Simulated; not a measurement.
**GaAs: the effect of exact exchange**

The system is GaAs.

```
As Ga
1.0
    -2.47805    2.63170    1.48483
     2.47805   -2.63170    1.48483
     2.47805    2.63170   -1.48483
As Ga
1 1
Direct
  0.95242 0.95242 0.00000
  0.60206 0.10206 0.50000
```

Measurements of this composition are mostly on another form, of space group No. 216.

Alike in all runs:

```yaml
Program: an electronic-structure code
Task: single point
Functional: HSE06 form with a typed share of exact exchange
Potentials_or_basis: built-in PAW
Cutoff: "420 eV (not typed: the program's choice for these potentials)"
k_mesh: 5 × 5 × 5
Occupations: fermi-dirac, width 0.05 eV
Spin: no spin polarisation
```

| exact exchange | pressure (GPa) |
| --- | --- |
| 0.05 | -0.7 |
| 0.1 | -1.3 |
| 0.15 | ? |
| 0.2 | -2.7 |
| 0.25 | -3.4 |
| 0.3 | -4.0 |

Question: What does the run with exact exchange 0.15 give?

Answer: Pressure -2.0 GPa.

Worked out: A straight line through the other rows of the pressure, of slope -13.4 GPa per unit of exact exchange, gives -2.0 GPa, against the run's -2.0.

Caveats: all runs use coarse meshes; the PAW data sets come from PBE, with cores solved anew for the run's functional, which leaves a small shift of forces and pressure; the thresholds are loose for stress.

Time and hardware: 6 timed runs behind this (inputs of 2 atoms) took 29 to 40 s of wall time each (median 32 s), on 2 threads of Intel Xeon at 2.7 GHz. Launch command: `dft run input.yaml --threads 2 --pin off --max-ram 5632MiB --backend cpu --events-out ev --progress --plain --runs-dir out`. The hosts were shared, so the times are rough. The program was a development build.
